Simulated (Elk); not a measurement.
**Polar Kerr spectrum of Fe₃Ge (Fm-3m)**

```yaml
crystal:
  lattice:
    - [0.00000, 2.87559, 2.87559]
    - [2.87559, 0.00000, 2.87559]
    - [2.87559, 2.87559, 0.00000]
  atoms:
    - { symbol: Fe, position: [0.50000, 0.50000, 0.50000] }
    - { symbol: Fe, position: [0.25000, 0.25000, 0.25000] }
    - { symbol: Fe, position: [0.75000, 0.75000, 0.75000] }
    - { symbol: Ge, position: [0.00000, 0.00000, 0.00000] }
```

Geometry: a structure from the Materials Project; nothing is relaxed.

Settings: LDA, 9×9×9 k mesh, Fermi–Dirac smearing of 0.05 eV. Elk is version 11.2.3 with local patches, all-electron APW+lo. Site moments are integrated in spheres about the atoms. Seed fields start moments on Fe1↑, Fe2↑, Fe3↑.

Spin–orbit coupling is on, with moments along z. The ground state is converged again, to looser thresholds, on a 13×13×13 mesh, where the moments are read and the optical conductivity of independent particles is summed with a Lorentzian width of 0.2 eV and a Drude term of the same width. θ + iε = −σxy/(σxx √(1 + 4πiσxx/ω)) for light along z, polarised along x, and the spin magnetisation along +z, which has the majority spins' angular momentum along −z.

```tsv
ħω (eV)	rotation θ (°)	ellipticity ε (°)	Re σxx (10¹⁵ s⁻¹)	ω Im σxy (10³⁰ s⁻²)
0.30	+0.008	+0.097	5.25	0.000
0.50	-0.065	+0.234	4.06	+0.007
0.70	-0.224	+0.220	4.16	+0.030
0.90	-0.307	+0.146	4.48	+0.060
1.10	-0.300	+0.077	5.12	+0.092
1.30	-0.318	+0.060	5.94	+0.163
1.50	-0.337	+0.014	6.66	+0.352
1.70	-0.332	-0.021	6.65	+0.483
1.90	-0.330	-0.055	6.20	+0.518
2.10	-0.321	-0.097	6.10	+0.559
2.29	-0.275	-0.117	6.00	+0.532
2.49	-0.270	-0.106	5.62	+0.499
2.69	-0.263	-0.118	5.23	+0.467
2.89	-0.263	-0.145	4.82	+0.440
3.09	-0.232	-0.130	4.65	+0.379
3.29	-0.260	-0.132	4.39	+0.395
3.49	-0.267	-0.167	4.27	+0.410
3.69	-0.256	-0.186	4.27	+0.417
3.89	-0.235	-0.226	4.36	+0.447
4.09	-0.230	-0.220	4.68	+0.498
4.29	-0.242	-0.282	5.06	+0.665
4.49	-0.165	-0.348	5.43	+0.719
4.69	-0.086	-0.341	5.44	+0.554
4.89	-0.031	-0.319	5.25	+0.409
5.09	+0.016	-0.286	5.22	+0.296
5.29	+0.059	-0.254	5.20	+0.213
5.49	+0.067	-0.171	5.58	+0.124
5.69	+0.027	-0.159	5.80	+0.168
5.89	+0.039	-0.177	5.76	+0.153
6.09	+0.090	-0.127	5.77	-0.041
6.29	+0.060	-0.065	5.83	-0.056
6.49	-0.010	-0.063	6.03	+0.115
6.68	-0.015	-0.108	6.13	+0.187
6.88	+0.014	-0.134	6.18	+0.115
```

Q: What spin and orbital moments go with this spectrum?

A: Site moments (μB): Fe1 2.55, Fe2 1.41, Fe3 1.41, Ge4 -0.05. Cell moment 5.27 μB. Orbital moments in the spheres (μB, signed like the spin moments): Fe1 +0.050, Fe2 +0.026, Fe3 +0.026, Ge4 0.000.

Elk makes no search for lower states. An unnamed-code run of the same cell ends with similar spin moments, but no second code checked the orbital moments or the optical spectrum, which moves with the basis, the empty states and the mesh. These are results for the start and cell typed. The real compound can order otherwise, in a larger cell, or not at all, since semilocal functionals without spin fluctuations often overstate magnetism; near a collapse of the moment, mesh and smearing move it by tens of per cent.

Timing: the Elk run behind this (4 atoms in its input) took 25 min (wall time) on 2 threads of Intel Xeon Platinum 8124M (Skylake/Cascade Lake). Command: `OMP_NUM_THREADS=2 elk`. The host was shared with other jobs, which can slow a run.
